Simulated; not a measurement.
# ZrB: the effect of functional

The system is ZrB.

```xyz
2
Lattice="0.0000 2.2775 2.2775 2.2775 0.0000 2.2775 2.2775 2.2775 0.0000" Properties=species:S:1:pos:R:3 pbc="T T T"
Zr    0.0000    0.0000    0.0000
B     2.2775    2.2775    2.2775
```

The cell isn't the ideal one: volume scaled by 0.94.

Alike in all runs:

```yaml
Program: an electronic-structure code
Task: single point
Potentials_or_basis: all-electron LAPW, scalar-relativistic
Cutoff: 255 eV (chosen from the basis error)
Basis_error_allowed: 0.001 eV/atom
k_mesh: 10 × 10 × 10
Occupations: fermi-dirac, width 0.05 eV
Spin: no spin polarisation
```

```csv
functional,pressure (GPa)
LDA,43.5
PBEsol,?
r2SCAN,56.4
```

Problem. What does the run with functional PBEsol give?

Solution. Pressure 48.0 GPa.

Timing: 3 timed runs behind this (inputs of 2 atoms) took 4.6 to 6.4 s of wall time each, on one thread of Intel Xeon Platinum 8488C (Sapphire Rapids). The hosts were shared with other jobs. The program was a development build.
